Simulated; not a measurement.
**PtRh: levels along high-symmetry lines**

```
Rh Pt
1.0
     1.37026    0.79112    4.47624
    -1.37026    0.79112    4.47624
     0.00000   -1.58224    4.47624
Rh Pt
1 1
Direct
  0.50000 0.50000 0.50000
  0.00000 0.00000 0.00000
```

Atom numbers follow the list: Rh1, Pt2.

The cell is the one relaxed in the Materials Project (mp-1219734), not relaxed further here; entries there can be hypothetical.

Spin polarisation is left out, and whether a magnetic state lies lower isn't shown here.

Spin–orbit coupling is left out, though it moves levels of the heavy atoms by tenths of an eV or more.

These are results of DFT, r2SCAN, all-electron LAPW, scalar-relativistic, not measurements.

Settings: a Γ-centred 14×14×14 k mesh, Fermi–Dirac smearing of 0.03 eV, basis error target 0.25 meV/atom, no spin polarisation.

Points in fractions of the reciprocal vectors of this cell: Γ (0, 0, 0), T (0.5, 0.5, 0.5), H2 (0.813, 0.187, 0.5), H0 (0.5, -0.187, 0.187), L (0.5, 0, 0), S0 (0.344, -0.344, 0), S2 (0.656, 0, 0.344), F (0.5, 0, 0.5). The path joins them by straight lines in the order Γ–T–H2–H0–L–Γ–S0–S2–F; legs that retrace an earlier one aren't tabulated. Energies are in eV from the Fermi level.

Question: Metal or insulator at this level of theory?

Answer: No gap opens: metallic or semimetallic.

Question: Tabulate bands 31 to 38, counted from the lowest band of the run, along the path.

Answer: 
| k (1/Å) | point | band 31 | band 32 | band 33 | band 34 | band 35 | band 36 | band 37 | band 38 |
| --- | --- | --- | --- | --- | --- | --- | --- | --- | --- |
| 0.00 | Γ | -3.26 | -3.26 | -1.40 | -1.40 | 0.23 | 0.30 | 0.30 | 7.58 |
| 0.14 |  | -3.21 | -3.21 | -1.42 | -1.42 | -0.20 | 0.21 | 0.21 | 8.14 |
| 0.28 |  | -3.08 | -3.08 | -1.50 | -1.50 | -1.20 | -0.03 | -0.03 | 9.52 |
| 0.42 |  | -2.88 | -2.88 | -2.27 | -1.59 | -1.59 | -0.37 | -0.37 | 11.26 |
| 0.56 |  | -3.06 | -2.68 | -2.68 | -1.64 | -1.64 | -0.70 | -0.70 | 13.06 |
| 0.70 | T | -3.32 | -2.59 | -2.59 | -1.65 | -1.65 | -0.85 | -0.85 | 14.58 |
| 0.99 |  | -3.45 | -2.73 | -2.29 | -1.93 | -1.48 | -0.45 | -0.40 | 14.91 |
| 1.28 |  | -3.19 | -2.34 | -2.13 | -1.47 | -1.30 | 0.33 | 0.46 | 14.88 |
| 1.56 |  | -3.04 | -2.20 | -1.58 | -0.53 | 0.09 | 1.16 | 1.70 | 11.70 |
| 1.85 |  | -2.53 | -2.10 | -1.69 | 0.27 | 0.53 | 3.41 | 4.16 | 8.16 |
| 2.13 | H2 | -2.83 | -1.80 | -1.67 | -0.09 | 0.16 | 5.79 | 6.71 | 6.89 |
| 2.23 |  | -2.86 | -1.84 | -1.59 | -0.17 | 0.13 | 5.66 | 6.53 | 7.41 |
| 2.33 |  | -2.86 | -1.89 | -1.49 | -0.25 | 0.13 | 5.59 | 6.42 | 7.63 |
| 2.43 |  | -2.86 | -1.89 | -1.49 | -0.25 | 0.13 | 5.59 | 6.42 | 7.63 |
| 2.53 |  | -2.86 | -1.84 | -1.59 | -0.17 | 0.13 | 5.66 | 6.53 | 7.41 |
| 2.63 | H0 | -2.83 | -1.80 | -1.67 | -0.09 | 0.16 | 5.79 | 6.71 | 6.89 |
| 2.80 |  | -3.30 | -1.78 | -1.62 | -0.22 | -0.04 | 5.03 | 6.25 | 9.08 |
| 2.97 |  | -3.89 | -1.84 | -1.44 | -0.16 | -0.15 | 4.58 | 5.43 | 10.37 |
| 3.15 |  | -3.88 | -1.86 | -1.38 | -0.18 | 0.10 | 4.24 | 4.62 | 9.53 |
| 3.32 |  | -3.24 | -2.07 | -1.46 | -0.02 | 0.47 | 3.93 | 3.94 | 8.94 |
| 3.49 | L | -2.73 | -2.43 | -1.53 | 0.12 | 0.65 | 3.63 | 3.81 | 8.73 |
| 3.76 |  | -2.97 | -2.50 | -1.51 | -0.23 | 0.34 | 0.77 | 6.71 | 7.51 |
| 4.03 |  | -3.06 | -2.68 | -1.95 | -1.12 | -0.53 | -0.28 | 5.54 | 9.46 |
| 4.30 |  | -3.09 | -2.73 | -2.64 | -1.88 | -1.02 | -0.12 | 4.33 | 7.94 |
| 4.57 |  | -3.27 | -3.11 | -1.70 | -1.38 | -1.32 | 0.18 | 2.35 | 7.57 |
| 4.83 | Γ | -3.26 | -3.26 | -1.40 | -1.40 | 0.23 | 0.30 | 0.30 | 7.58 |
| 5.15 |  | -3.22 | -3.07 | -1.88 | -1.51 | -1.32 | 0.22 | 2.81 | 7.46 |
| 5.47 |  | -3.14 | -2.74 | -2.39 | -2.03 | -0.68 | 0.10 | 5.62 | 7.36 |
| 5.78 |  | -3.65 | -2.32 | -1.95 | -1.62 | 0.43 | 1.02 | 8.06 | 8.33 |
| 6.10 |  | -3.65 | -2.15 | -1.60 | -1.06 | 0.66 | 3.34 | 8.18 | 8.91 |
| 6.41 | S0 | -2.86 | -1.90 | -1.48 | -0.27 | 0.13 | 5.58 | 6.41 | 7.65 |
| 6.51 |  | -2.93 | -1.84 | -1.55 | -0.25 | 0.11 | 5.49 | 6.55 | 7.67 |
| 6.60 |  | -2.99 | -1.77 | -1.66 | -0.19 | 0.07 | 5.43 | 6.64 | 7.78 |
| 6.70 |  | -2.99 | -1.77 | -1.66 | -0.19 | 0.07 | 5.43 | 6.64 | 7.78 |
| 6.79 |  | -2.93 | -1.84 | -1.55 | -0.25 | 0.11 | 5.49 | 6.55 | 7.67 |
| 6.89 | S2 | -2.86 | -1.90 | -1.48 | -0.27 | 0.13 | 5.58 | 6.41 | 7.65 |
| 7.03 |  | -2.35 | -2.26 | -1.05 | -0.04 | 0.21 | 5.10 | 6.19 | 7.52 |
| 7.17 |  | -2.71 | -1.53 | -0.60 | 0.08 | 0.43 | 3.81 | 6.01 | 6.56 |
| 7.32 |  | -1.86 | -0.67 | -0.18 | 0.18 | 0.61 | 2.54 | 4.59 | 6.80 |
| 7.46 |  | -0.91 | 0.10 | 0.23 | 0.24 | 0.73 | 1.34 | 3.34 | 6.96 |
| 7.60 | F | 0.02 | 0.17 | 0.25 | 0.36 | 0.77 | 0.81 | 2.67 | 7.01 |

The run behind this (2 atoms in its input) needed 3.7 min (wall time) on one thread of Arm Neoverse V1, with a peak memory of 1.6 GiB. Launch command: `dft run input.yaml --threads 1 --pin off --max-ram 2048MiB --backend cpu --events-out ev --progress --plain --runs-dir out`. The host was shared, so the time is rough. The program was a development build.
